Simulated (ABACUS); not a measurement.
Here is an ABACUS 3.10.1 calculation.

Contents of INPUT:

```
INPUT_PARAMETERS
suffix              InAs
calculation         scf
basis_type          pw
pseudo_dir          ./
symmetry            1
dft_functional      pbesol
ecutwfc             84
pseudo_rcut         7
nspin               1
nbands              34
ks_solver           dav
smearing_method     fd
smearing_sigma      0.00367493
scf_thr             1e-08
scf_nmax            100
mixing_type         broyden
mixing_beta         0.7
cal_force           1
cal_stress          1
kpar                4
```

STRU

```
ATOMIC_SPECIES
In 114.8180 In.upf
As 74.9216 As.upf

LATTICE_CONSTANT
1.8897261246

LATTICE_VECTORS
4.3113997005 0.0000000000 0.0000000000
-2.1556998503 3.7337816665 0.0000000000
0.0000000000 0.0000000000 7.0887855800

ATOMIC_POSITIONS
Direct

In
0.0
2
0.3333333333 0.6666666667 0.0005881400 1 1 1
0.6666666667 0.3333333333 0.5005881400 1 1 1

As
0.0
2
0.3333333333 0.6666666667 0.3749118600 1 1 1
0.6666666667 0.3333333333 0.8749118600 1 1 1
```

File KPT:

```
K_POINTS
0
Gamma
7 7 4 0 0 0
```

Potentials or basis: PseudoDojo NC SR 0.4.1 PBEsol standard, plane waves.

Launch:

```bash
$ OMP_NUM_THREADS=1 mpirun -np 4 abacus > log
```

(1) Predict the band gap on the k mesh.

(2) What does it give for the pressure?

## Answers

(1) none (metal or under the smearing width).

(2) -0.5 GPa.

Caveat: this crystal is a semiconductor, whose small gap the functional closes, so the metal is an error of the method.

The PBEsol single point behind this (4 atoms in its input) took 27 s of wall time on 4 MPI ranks of Intel Xeon Platinum 8488C (Sapphire Rapids). The host was shared with other jobs, which can slow a run.
